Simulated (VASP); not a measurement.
Wanted: the native input for a VASP 6.6.1 run.

| Item | Value |
| --- | --- |
| Task | single point |
| Functional | PBE |
| Potentials or basis | VASP PAW PBE potentials, release 64 (Zr_sv, H) |
| Cutoff | 520 eV |
| k mesh | 10 × 10 × 10 |
| Occupations | fermi-dirac, width 0.05 eV |
| Spin | no spin polarisation |
| Further INCAR settings | ALGO = Normal; EDIFF = 1e-07; NBANDS = 14 |

The structure of ZrH2 lies in POSCAR:

```
ZrH2
1.0
    0.0000000000      2.4092250000      2.4092250000
    2.4092250000      0.0000000000      2.4092250000
    2.4092250000      2.4092250000      0.0000000000
Zr H
1 2
Direct
    0.0090770000     -0.0109420000     -0.0061940000
    0.2495050000      0.2550630000      0.2503180000
    0.7577470000      0.7495650000      0.7326900000
```

The cell is a database's computed one.

The cell isn't the ideal one: atoms moved at random, drawn with an rms of 0.05 Å.

These files were run (other wordings do the same):

INCAR

```
SYSTEM = ZrH2
PREC     = Accurate       ! precision mode
ENCUT    = 520            ! plane-wave cutoff, eV
EDIFF    = 1E-7           ! SCF threshold, eV
ISMEAR   = -1             ! smearing method
SIGMA    = 0.05           ! smearing width, eV
LREAL    = .FALSE.        ! projectors in reciprocal space
LASPH    = .TRUE.         ! aspherical terms in the spheres
NELM     = 80             ! most SCF steps
ALGO     = Normal         ! electronic algorithm
ISIF     = 2              ! what is computed and relaxed
LWAVE    = .FALSE.        ! write WAVECAR
LCHARG   = .FALSE.        ! write CHGCAR
GGA      = PE             ! functional
NBANDS   = 14             ! bands
```

KPOINTS

```
Automatic mesh
0
G
  10 10 10
  0 0 0
```

Potentials or basis: VASP PAW PBE potentials, release 64 (Zr_sv, H).

Run with:

```sh
$ cat potpaw_PBE.64/Zr_sv/POTCAR potpaw_PBE.64/H/POTCAR > POTCAR
$ mpirun -np 1 vasp_std > vasp.out
```

It gave:

```json
{
  "Pressure": "-0.7 GPa",
  "Largest force": "0.295 eV/Å",
  "Band gap on the k mesh": "none (metal or under the smearing width)"
}
```

Run time: 2.5 min on 1 thread of Intel(R) Xeon(R) Platinum 8488C (Sapphire Rapids) (shared host), peak memory 0.31 GiB.
